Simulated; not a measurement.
Relaxed bulk TiAu:

```
Ti Au
1.0
     3.21784    0.00000    0.00000
     0.00000    3.21784    0.00000
     0.00000    0.00000    3.21784
Ti Au
1 1
Direct
  0.50000 0.50000 0.50000
  0.00000 0.00000 0.00000
```

Miller indices refer to the conventional cell of Pm-3m (No. 221), a = 3.218 Å, b = 3.218 Å, c = 3.218 Å, α = 90.00°, β = 90.00°, γ = 90.00°.

The (100) slab of 8 planes, 11.3 Å thick with 15 Å of vacuum as cut; outer planes Au (top) and Ti (bottom).

All numbers below come from DFT PBEsol, scalar-relativistic, plane waves, PAW. Plane waves to 420 eV, a k mesh through Γ of 11×11×1 on the computed 8-atom cell and Gaussian smearing (0.10 eV); no spin polarisation. A dipole correction removes the field between periodic images along c.

The work function read from the bulk's Fermi level differs by 0.29 eV, so the slab's middle doesn't match the bulk reference (too thin, or relaxed to another structure or magnetic state).

Results for the relaxed slab:

```yaml
Surface_energy_mean_of_both_faces: 1.95 J/m²
Work_function: 4.89 eV (top), 3.88 eV (bottom)
Dipole_of_the_slab_along_+c_per_cell: -0.06 e·Å
```

Relaxation lowers the energy by 0.148 J/m² a face; the largest move is 0.204 Å.

```tsv
plane (bottom to top)	atoms	spacing to next, bulk (Å)	relaxed (Å)	change (%)
1	Ti	1.609	1.257	-21.9
2	Au	1.609	1.752	+8.9
3	Ti	1.609	1.674	+4.0
4	Au	1.609	1.555	-3.4
5	Ti	1.609	1.517	-5.7
6	Au	1.609	1.751	+8.8
7	Ti	1.609	1.463	-9.0
8	Au
```

Spin-orbit coupling is left out, which matters for the bands of heavy elements. Spin polarisation was left out, and a magnetic state may lie lower. In some of the runs charge leaks into the vacuum, so their work functions can be off.

Wall-clock times, where recorded: PBEsol single point (2 runs, 2 to 8 atoms), 1.6 to 38 s each on one thread (processor not recorded); PBEsol cell relaxation (2 atoms), 21 s on one thread of Arm Neoverse V2; PBEsol relaxation (8 atoms), 5.4 min on one thread (processor not recorded). Each time covers all that its run computed. Some hosts were shared with other jobs. The program was a development build.
